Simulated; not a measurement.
# Notes on K₂PdCl₆

```xyz
9
Lattice="0.0000 4.8583 4.8583 4.8583 0.0000 4.8583 4.8583 4.8583 0.0000" Properties=species:S:1:pos:R:3 pbc="T T T"
Cl    2.3284    4.8583    4.8583
Cl    4.8583    2.3284    4.8583
Cl    7.3882    4.8583    4.8583
Cl    4.8583    7.3882    4.8583
Cl    4.8583    4.8583    2.3284
Cl    4.8583    4.8583    7.3882
K     2.4292    2.4292    2.4292
K     7.2875    7.2875    7.2875
Pd    0.0000    0.0000    0.0000
```

The numbers come from plane-wave PAW DFT: r2SCAN, no spin polarisation, 500 eV, 5×5×5 Γ-centred k points, gaussian occupations (width 0.0319 eV). Nothing was relaxed.

**Question.** Give the Bader charges.

**Answer.** Bader charges in e: K +0.89, Pd +1.04, Cl -0.47. In the mean Pd gives up most and Cl takes most.

**Question.** What is the character of the valence top and the conduction bottom?

**Answer.** Within 0.7 eV of the edges, the states project mainly on Cl p (92 %) below the gap and on Cl p (62 %) and Pd d (34 %) above it.

**Question.** What do density and ELF say about some of the short contacts?

**Answer.** Cl–Pd at 2.33 Å: least valence density 0.61 e/Å³ and ELF 0.39 there. K–Cl at 3.44 Å: least valence density 0.04 e/Å³ and ELF 0.02 there, a closed-shell (ionic or weak) contact. These are pseudo-fields; inside the PAW spheres they differ from the all-electron ones.

**Question.** Are the atoms at rest?

**Answer.** Nearly at rest: the largest force is 0.039 eV/Å.

**Question.** Metal or insulator? Give the gap.

**Answer.** The gap is 1.28 eV, indirect (the least direct gap found is 1.31 eV).

**Question.** What is the formation energy?

**Answer.** -1.40 eV an atom against the elements' usual phases (free molecules for gases, crystals otherwise, with no correction for O₂ or N₂), so it is bound against them; other compounds may still compete. Relaxing would lower it.

**Question.** What does the stress say?

**Answer.** The pressure is 0.1 GPa (compression positive), so with the atoms held at these fractions the cell is close to zero pressure.

Origin: a database entry at a rescaled volume.

The run behind this (9 atoms in its input) needed 80 s of wall time on one thread (processor not recorded). The program was a development build.
